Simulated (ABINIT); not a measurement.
# Te2Pd (Merenskyite) (P-3m1) in ABINIT: convergence with cutoff

Aim: find how far cutoff must go before the results for Te2Pd (Merenskyite) settle, at LDA. This setting moves, with any that are tied to it; all else stays.

Program: ABINIT 10.8.3 (patched build). These are calculated values, not measurements. Logs are shortened: lines on timing, memory, paths and dates and some standing lists are left out, and cuts for length are marked. The log counts tension as positive stress, the text compression.

## Step 1: Starting point

The structure is trigonal, space group P-3m1 (No. 164). The conventional cell has a = 4.037 Å, b = 4.037 Å, c = 5.126 Å, α = 90.00°, β = 90.00°, γ = 120.00°. Te (site symmetry 3m) is surrounded by 3 Pd at 2.66 Å. Pd (site symmetry -3m) is surrounded by 6 Te at 2.66 Å.

## Step 2: With cutoff 15 Ha

run.abi reads:

```
# Pseudopotentials
pp_dirpath "./"
pseudos "Te.hgh, Pd.hgh"

# Structure
acell 3*1.0 Angstrom
rprim
     4.0365000000     0.0000000000     0.0000000000
    -2.0182500000     3.4957115424     0.0000000000
     0.0000000000     0.0000000000     5.1262000000
ntypat 2
znucl 52 46
natom 3
typat 1 1 2
xred
     0.6666666667     0.3333333333     0.7500000000
     0.3333333333     0.6666666667     0.2500000000
     0.0000000000     0.0000000000     0.0000000000

# Plane-wave basis
ecut 15.0

# k points
kptopt 1
ngkpt 8 8 5
nshiftk 1
shiftk 0.0 0.0 0.0

# Exchange and correlation
ixc 7

# Bands and occupations
nband 15
occopt 7
tsmear 0.05 eV

# SCF cycle
nstep 100
tolvrs 1.0e-10

# Output
iomode 3
prtwf 0
prtden 0
prteig 0
prtebands 0
enunit 1
```

Potentials or basis: HGH LDA.

Run with:

```sh
$ abinit run.abi > log 2>&1
```

run.abo:

```text
.Version 10.8.3 of ABINIT
 Symmetries : space group P-3 m 1 (#164); Bravais hP (primitive hexag.)
================================================================================
 Values of the parameters that define the memory need of the present run
     intxc =       0    ionmov =       0      iscf =       7    lmnmax =       6
     lnmax =       6     mgfft =      36  mpssoang =       3    mqgrid =    3001
     natom =       3  nloc_mem =       1    nspden =       1   nspinor =       1
    nsppol =       1      nsym =      12    n1xccc =       0    ntypat =       2
    occopt =       7   xclevel =       1
       mpw =        1368          nfft =       32400          nkpt =          40
================================================================================
================================================================================

--------------------------------------------------------------------------------
------------- Echo of variables that govern the present computation ------------
--------------------------------------------------------------------------------
 -outvars: echo values of preprocessed input variables --------
            acell      1.8897261259E+00  1.8897261259E+00  1.8897261259E+00 Bohr
              amu      1.27600000E+02  1.06420000E+02
             ecut      1.50000000E+01 Hartree
           enunit           1
              ixc           7
         kptrlatt        8    0    0      0    8    0      0    0    5
          kptrlen      4.84355703E+01
            natom           3
            nband          15
            ngfft          30      30      36
             nkpt          40
            nstep         100
             nsym          12
           ntypat           2
           occopt           7
           prtden           0
        prtebands           0
           prteig           0
            prtwf           0
            rprim      4.0365000000E+00  0.0000000000E+00  0.0000000000E+00
                      -2.0182500000E+00  3.4957115424E+00  0.0000000000E+00
                       0.0000000000E+00  0.0000000000E+00  5.1262000000E+00
          spgroup         164
           tolvrs      1.00000000E-10
           tsmear      1.83746611E-03 Hartree
            typat      1  1  2
           xangst      2.0182500000E+00  1.1652371808E+00  3.8446500000E+00
                      -5.4469403258E-16  2.3304743616E+00  1.2815500000E+00
                       0.0000000000E+00  0.0000000000E+00  0.0000000000E+00
            xcart      3.8139397536E+00  2.2019791434E+00  7.2653355500E+00
                      -1.0293225440E-15  4.4039582869E+00  2.4217785167E+00
                       0.0000000000E+00  0.0000000000E+00  0.0000000000E+00
             xred      6.6666666667E-01  3.3333333333E-01  7.5000000000E-01
                       3.3333333333E-01  6.6666666667E-01  2.5000000000E-01
                       0.0000000000E+00  0.0000000000E+00  0.0000000000E+00
            znucl       52.00000   46.00000

================================================================================

 chkinp: Checking input parameters for consistency.

================================================================================
== DATASET  1 ==================================================================

--- !DatasetInfo
iteration_state: {dtset: 1, }
dimensions: {natom: 3, nkpt: 40, mband: 15, nsppol: 1, nspinor: 1, nspden: 1, mpw: 1368, }
cutoff_energies: {ecut:  15.0, pawecutdg:  -1.0, }
electrons: {nelect:   2.20000000E+01, charge:   0.00000000E+00, occopt:   7.00000000E+00, tsmear:   1.83746611E-03, }
meta: {optdriver: 0, ionmov: 0, optcell: 0, iscf: 7, paral_kgb: 0, }
...

 Exchange-correlation functional for the present dataset will be:
  LDA: Perdew-Wang 92 LSD fit to Ceperley-Alder data - ixc=7
  J.P.Perdew and Y.Wang, PRB 45, 13244 (1992)
[... 71 lines left out ...]
lattice_lengths: [   7.62788,    7.62788,    9.68711, ]
lattice_angles: [ 90.000,  90.000, 120.000, ] # degrees, (23, 13, 12)
lattice_volume:   4.8812685E+02
convergence: {deltae: -3.482E-13, res2:  4.908E-13, residm:  3.649E-05, diffor: null, }
etotal    :  -4.49861591E+01
entropy   :   0.00000000E+00
fermie    :   9.70174427E-02
cartesian_stress_tensor: # hartree/bohr^3
- [  3.12215154E-03,   0.00000000E+00,   0.00000000E+00, ]
- [  0.00000000E+00,   3.12215154E-03,   0.00000000E+00, ]
- [  0.00000000E+00,   0.00000000E+00,   3.14097764E-03, ]
pressure_GPa:  -9.2041E+01
xred      :
- [  6.6667E-01,   3.3333E-01,   7.5000E-01, Te]
- [  3.3333E-01,   6.6667E-01,   2.5000E-01, Te]
- [  0.0000E+00,   0.0000E+00,   0.0000E+00, Pd]
cartesian_forces: # hartree/bohr
- [ -3.53000493E-29,  -2.03804929E-29,  -1.33349857E-02, ]
- [  3.53000493E-29,   2.03804929E-29,   1.33349857E-02, ]
- [ -0.00000000E+00,  -0.00000000E+00,  -0.00000000E+00, ]
force_length_stats: {min:   0.00000000E+00, max:   1.33349857E-02, mean:   8.88999048E-03, }
...

 Integrated electronic density in atomic spheres:
 ------------------------------------------------
 Atom  Sphere_radius  Integrated_density
    1        2.00000          2.12355726
    2        2.00000          2.12355726
    3        2.00000          7.26238670
================================================================================

 ----iterations are completed or convergence reached----

 Mean square residual over all n,k,spin=   12.018E-08; max=  36.487E-06
 reduced coordinates (array xred) for    3 atoms
       0.666666666667      0.333333333333      0.750000000000
       0.333333333333      0.666666666667      0.250000000000
       0.000000000000      0.000000000000      0.000000000000
 rms dE/dt=  6.0895E-02; max dE/dt=  1.2918E-01; dE/dt below (all hartree)
    1       0.000000000000      0.000000000000      0.129177527712
    2      -0.000000000000      0.000000000000     -0.129177527712
    3       0.000000000000      0.000000000000      0.000000000000

 cartesian coordinates (angstrom) at end:
    1      2.01825000000000     1.16523718080000     3.84465000000000
    2     -0.00000000000000     2.33047436160000     1.28155000000000
    3      0.00000000000000     0.00000000000000     0.00000000000000

 cartesian forces (hartree/bohr) at end:
    1     -0.00000000000000    -0.00000000000000    -0.01333498571645
    2      0.00000000000000     0.00000000000000     0.01333498571645
    3     -0.00000000000000    -0.00000000000000    -0.00000000000000
 frms,max,avg= 6.2861726E-03 1.3334986E-02   0.000E+00  0.000E+00  0.000E+00 h/b

 cartesian forces (eV/Angstrom) at end:
    1     -0.00000000000000    -0.00000000000000    -0.68571253577224
    2      0.00000000000000     0.00000000000000     0.68571253577224
    3     -0.00000000000000    -0.00000000000000    -0.00000000000000
 frms,max,avg= 3.2324799E-01 6.8571254E-01   0.000E+00  0.000E+00  0.000E+00 e/A
 length scales=  1.889726125908  1.889726125908  1.889726125908 bohr
              =  1.000000000000  1.000000000000  1.000000000000 angstroms
 Fermi (or HOMO) energy (eV) =   2.63998   Average Vxc (eV)=  -9.96622
 Eigenvalues (   eV  ) for nkpt=  40  k points:
 kpt#   1, nband= 15, wtk=  0.00313, kpt=  0.0000  0.0000  0.0000 (reduced coord)
 -11.23843   -7.83168   -3.74620   -3.04225   -3.04225   -1.24123   -1.24123    0.07084
   2.31600    2.31600    3.43040    3.43040    4.32580    5.54279    7.61769
 prteigrs : prtvol=0 or 1, do not print more k-points.

--- !EnergyTerms
iteration_state     : {dtset: 1, }
comment             : Components of total free energy in Hartree
kinetic             :  2.94985166518875E+01
hartree             :  9.84118197767808E+00
xc                  : -8.50863914500109E+00
Ewald energy        : -4.11306730226435E+01
psp_core            :  5.44587518424536E+00
local_psp           : -2.58176871384400E+01
non_local_psp       : -1.43146191583637E+01
internal            : -4.49860446506373E+01
'-kT*entropy'       : -1.14438338488878E-04
total_energy        : -4.49861590889758E+01
total_energy_eV     : -1.22413575069327E+03
band_energy         : -2.07569465281026E+00
...

 Cartesian components of stress tensor (hartree/bohr^3)
  sigma(1 1)=  3.12215154E-03  sigma(3 2)=  0.00000000E+00
  sigma(2 2)=  3.12215154E-03  sigma(3 1)=  0.00000000E+00
  sigma(3 3)=  3.14097764E-03  sigma(2 1)=  0.00000000E+00

-Cartesian components of stress tensor (GPa)         [Pressure= -9.2041E+01 GPa]
- sigma(1 1)=  9.18568696E+01  sigma(3 2)=  0.00000000E+00
- sigma(2 2)=  9.18568696E+01  sigma(3 1)=  0.00000000E+00
- sigma(3 3)=  9.24107526E+01  sigma(2 1)=  0.00000000E+00

== END DATASET(S) ==============================================================
================================================================================

 -outvars: echo values of variables after computation  --------
            acell      1.8897261259E+00  1.8897261259E+00  1.8897261259E+00 Bohr
           etotal     -4.4986159089E+01
            fcart     -3.5300049255E-29 -2.0380492940E-29 -1.3334985716E-02
                       3.5300049255E-29  2.0380492940E-29  1.3334985716E-02
                      -0.0000000000E+00 -0.0000000000E+00 -0.0000000000E+00
            rprim      4.0365000000E+00  0.0000000000E+00  0.0000000000E+00
                      -2.0182500000E+00  3.4957115424E+00  0.0000000000E+00
                       0.0000000000E+00  0.0000000000E+00  5.1262000000E+00
           strten      3.1221515378E-03  3.1221515376E-03  3.1409776399E-03
                       0.0000000000E+00  0.0000000000E+00  0.0000000000E+00
           xangst      2.0182500000E+00  1.1652371808E+00  3.8446500000E+00
                      -5.4469403258E-16  2.3304743616E+00  1.2815500000E+00
                       0.0000000000E+00  0.0000000000E+00  0.0000000000E+00
             xred      6.6666666667E-01  3.3333333333E-01  7.5000000000E-01
                       3.3333333333E-01  6.6666666667E-01  2.5000000000E-01
                       0.0000000000E+00  0.0000000000E+00  0.0000000000E+00
 Calculation completed.
```

Run time: 27 s. Hardware: 1 thread of Arm Neoverse V2, shared host; peak memory 0.07 GiB.

What came out:

| Item | Value |
| --- | --- |
| Free energy | -1224.1358 eV |
| Largest force | 0.686 eV/Å |
| Band gap on the k mesh | none (metal or under the smearing width) |
| Valence electrons inside the program's atomic spheres | Te 2.12; Pd 7.26 |

## Step 3: With cutoff 19 Ha

run.abi: that of step 2 with these lines changed.

```diff
@@ -20,3 +20,3 @@
 # Plane-wave basis
-ecut 15.0
+ecut 19.0
```

Potentials or basis: HGH LDA.

Run with:

```sh
$ abinit run.abi > log 2>&1
```

It took 35 s on 1 thread of Arm Neoverse V2, shared host; peak memory 0.07 GiB.

Results (log left out):

```yaml
Free_energy: -1234.0615 eV
Largest_force: 0.741 eV/Å
Band_gap_on_the_k_mesh: none (metal or under the smearing width)
Valence_electrons_inside_the_program's_atomic_spheres: Te 2.12; Pd 7.37
```

## Step 4: With cutoff 23 Ha

run.abi: that of step 3 with these lines changed.

```diff
@@ -20,3 +20,3 @@
 # Plane-wave basis
-ecut 19.0
+ecut 23.0
```

Run with:

```sh
$ abinit run.abi > log 2>&1
```

Wall time 52 s (1 thread of Arm Neoverse V2, shared host); peak memory 0.08 GiB.

Results (log left out):

```yaml
Free_energy: -1236.8971 eV
Largest_force: 0.747 eV/Å
Band_gap_on_the_k_mesh: none (metal or under the smearing width)
Valence_electrons_inside_the_program's_atomic_spheres: Te 2.10; Pd 7.42
```

## Step 5: With cutoff 26.5 Ha

run.abi: that of step 4 with these lines changed.

```diff
@@ -20,3 +20,3 @@
 # Plane-wave basis
-ecut 23.0
+ecut 26.5
```

Run with:

```sh
$ abinit run.abi > log 2>&1
```

It took 61 s on 1 thread of Arm Neoverse V2, shared host; peak memory 0.09 GiB.

It converged, with:

```yaml
Free_energy: -1237.5901 eV
Largest_force: 0.752 eV/Å
Band_gap_on_the_k_mesh: none (metal or under the smearing width)
Valence_electrons_inside_the_program's_atomic_spheres: Te 2.11; Pd 7.42
```

## Step 6: With cutoff 32.5 Ha

run.abi: that of step 5 with these lines changed.

```diff
@@ -20,3 +20,3 @@
 # Plane-wave basis
-ecut 26.5
+ecut 32.5
```

Potentials or basis: HGH LDA.

Run with:

```sh
$ abinit run.abi > log 2>&1
```

It took 82 s on 1 thread of Arm Neoverse V2, shared host; peak memory 0.1 GiB.

Results (log left out):

* Free energy: -1237.8416 eV
* Largest force: 0.753 eV/Å
* Band gap on the k mesh: none (metal or under the smearing width)
* Valence electrons inside the program's atomic spheres: Te 2.13; Pd 7.42

## Step 7: With cutoff 38 Ha

run.abi: that of step 6 with these lines changed.

```diff
@@ -20,3 +20,3 @@
 # Plane-wave basis
-ecut 32.5
+ecut 38.0
```

Run with:

```sh
$ abinit run.abi > log 2>&1
```

It took 1.9 min on 1 thread of Arm Neoverse V2, shared host; peak memory 0.12 GiB.

The run converged. Its results:

- Free energy: -1237.8674 eV
- Pressure: 1.9 GPa
- Largest force: 0.754 eV/Å
- Band gap on the k mesh: none (metal or under the smearing width)
- Valence electrons inside the program's atomic spheres: Te 2.13; Pd 7.45

## Step 8: With cutoff 43.5 Ha

run.abi: that of step 7 with these lines changed.

```diff
@@ -20,3 +20,3 @@
 # Plane-wave basis
-ecut 38.0
+ecut 43.5
```

Run with:

```sh
$ abinit run.abi > log 2>&1
```

Run time: 2.3 min. Hardware: 1 thread of Arm Neoverse V2, shared host; peak memory 0.14 GiB.

It converged, with:

```
Free energy                                           : -1237.8700 eV
Pressure                                              : 2.0 GPa
Largest force                                         : 0.754 eV/Å
Band gap on the k mesh                                : none (metal or under the smearing width)
Valence electrons inside the program's atomic spheres : Te 2.13; Pd 7.43
```

## Step 9: With cutoff 51.5 Ha

run.abi: that of step 8 with these lines changed.

```diff
@@ -20,3 +20,3 @@
 # Plane-wave basis
-ecut 43.5
+ecut 51.5
```

Potentials or basis: HGH LDA.

Run with:

```sh
$ abinit run.abi > log 2>&1
```

Wall time 3 min (1 thread of Arm Neoverse V2, shared host); peak memory 0.16 GiB.

It converged, with:

```
Free energy                                           : -1237.8701 eV
Pressure                                              : 2.0 GPa
Largest force                                         : 0.754 eV/Å
Band gap on the k mesh                                : none (metal or under the smearing width)
Valence electrons inside the program's atomic spheres : Te 2.13; Pd 7.43
```

## Step 10: With cutoff 61 Ha

run.abi: that of step 9 with these lines changed.

```diff
@@ -20,3 +20,3 @@
 # Plane-wave basis
-ecut 51.5
+ecut 61.0
```

Run with:

```sh
$ abinit run.abi > log 2>&1
```

Run time: 3.9 min. Hardware: 1 thread of Arm Neoverse V2, shared host; peak memory 0.2 GiB.

Results (log left out):

| Property | Result |
| --- | --- |
| Free energy | -1237.8702 eV |
| Pressure | 2.0 GPa |
| Largest force | 0.754 eV/Å |
| Band gap on the k mesh | none (metal or under the smearing width) |
| Valence electrons inside the program's atomic spheres | Te 2.12; Pd 7.42 |

## Step 11: Summary

| cutoff | energy less the tightest run, at zero smearing (meV/atom) | largest force (eV/Å) | SCF cycles | CPU time (s) | peak memory (GiB) |
| --- | --- | --- | --- | --- | --- |
| 15 Ha | 4578.18 | 0.686 | 14 | 27 | 0.07 |
| 19 Ha | 1269.58 | 0.741 | 14 | 35 | 0.07 |
| 23 Ha | 324.36 | 0.747 | 14 | 52 | 0.08 |
| 26.5 Ha | 93.36 | 0.752 | 14 | 61 | 0.09 |
| 32.5 Ha | 9.51 | 0.753 | 14 | 82 | 0.1 |
| 38 Ha | 0.92 | 0.754 | 14 | 110 | 0.12 |
| 43.5 Ha | 0.06 | 0.754 | 14 | 140 | 0.14 |
| 51.5 Ha | 0.01 | 0.754 | 14 | 180 | 0.16 |
| 61 Ha | 0.00 | 0.754 | 14 | 240 | 0.2 |

Against the tightest run, the energy stays within 1 meV/atom from 38 Ha on; the largest force stays within 0.005 eV/Å from 26.5 Ha on. The tightest run that finished is the yardstick and may itself not be fully converged.

Caveats: the cell's inner coordinates are idealised or old, which leaves forces on the atoms; HGH potentials are hard and often keep d shells in the core, so these values are rough.
